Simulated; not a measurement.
Write the native input for the program that does the following.

- Task: band structure
- Functional: LDA
- Potentials or basis: built-in PAW
- Cutoff: 420 eV (not typed: the program's choice for these potentials)
- k mesh: 7 × 7 × 7
- Occupations: fermi-dirac, width 0.05 eV
- Spin: no spin polarisation
- Path: [["G", "L", "B1"], ["B", "Z", "G", "X"], ["Q", "F", "P1", "Z"], ["L", "P"]]
- Points for each segment of the path: 10

Crystal: Ga2O3.

```
CELL_PARAMETERS angstrom
2.49125 1.43832 4.47767
-2.49125 1.43832 4.47767
0.00000 -2.87665 4.47767
ATOMIC_POSITIONS crystal
Ga 0.32754 0.37303 0.43393
Ga 0.12269 0.19965 0.13099
Ga 0.65757 0.66816 0.60678
Ga 0.81180 0.86061 0.86442
O 0.57197 0.93750 0.25977
O 0.29310 0.54461 0.89917
O 0.96916 0.19729 0.57532
O 0.48827 0.00283 0.76204
O 0.74937 0.42509 0.02939
O 0.00853 0.79124 0.43819
```

The input as run:

input.yaml

```yaml
crystal:
  lattice:
    - [2.49124966, 1.43832366, 4.47767]
    - [-2.49124966, 1.43832366, 4.47767]
    - [0.0, -2.87664732, 4.47767]
  atoms:
    - { symbol: Ga, position: [0.32753833, 0.3730255, 0.43392609] }
    - { symbol: Ga, position: [0.122685, 0.19965061, 0.13098698] }
    - { symbol: Ga, position: [0.65757116, 0.66816134, 0.60678283] }
    - { symbol: Ga, position: [0.81179868, 0.86060503, 0.86442087] }
    - { symbol: O, position: [0.57196758, 0.9374977, 0.25976675] }
    - { symbol: O, position: [0.29310158, 0.54461469, 0.89917458] }
    - { symbol: O, position: [0.96916478, 0.19728507, 0.57531896] }
    - { symbol: O, position: [0.48827415, 0.00282758, 0.76204146] }
    - { symbol: O, position: [0.74937263, 0.42509053, 0.02938949] }
    - { symbol: O, position: [0.00852611, 0.79124195, 0.43819199] }
hamiltonian:
  xc: lda
  pseudopotentials: { kind: paw }
kpoints:
  mp_grid: { grid: [7, 7, 7] }
  band_path:
    path:
      - [[0.0, 0.0, 0.0], [0.5, 0.0, 0.0], [0.5, 0.2354554809, -0.2354554809]]
      - [[0.7645445191, 0.5, 0.2354554809], [0.5, 0.5, 0.5], [0.0, 0.0, 0.0], [0.3677277405, 0.0, -0.3677277405]]
      - [[0.6322722595, 0.3677277405, 0.0], [0.5, 0.5, 0.0], [0.6322722595, 0.6322722595, 0.2354554809], [0.5, 0.5, 0.5]]
      - [[0.5, 0.0, 0.0], [0.7645445191, 0.3677277405, 0.3677277405]]
    npoints: 10
scf:
  occupations: { method: fermi_dirac, width: 0.05 }
  n_extra_bands: 25
output:
  forces: true
  stress: true
  eigenvalues: true
  fatbands: true
  write_density: true
  write_potential: true
  elf: true
  volumetric_format: npy
```

Potentials or basis: built-in PAW.

Command:

```bash
$ dft run input.yaml --threads 4 --pin off --max-ram 11264MiB --backend cpu --events-out ev --progress --plain --runs-dir out
```

Results of the run:

```yaml
Pressure: 5.9 GPa
Largest_force: 6.299 eV/Å
Band_gap_on_the_k_mesh: 1.75 eV, direct
Band_gap_along_the_path: 1.75 eV, direct
```

Caveat: the pressure holds a Pulay correction of +1.1 GPa for the finite cutoff; the PAW data sets come from PBE, with cores solved anew for the run's functional, which leaves a small shift of forces and pressure; forces of over 1 eV/Å show positions far from the minimum, so gaps and moduli don't describe the material at rest.

Run time: 55 s on 4 threads of Arm Neoverse V2, on a shared host, peak memory 1.1 GiB.
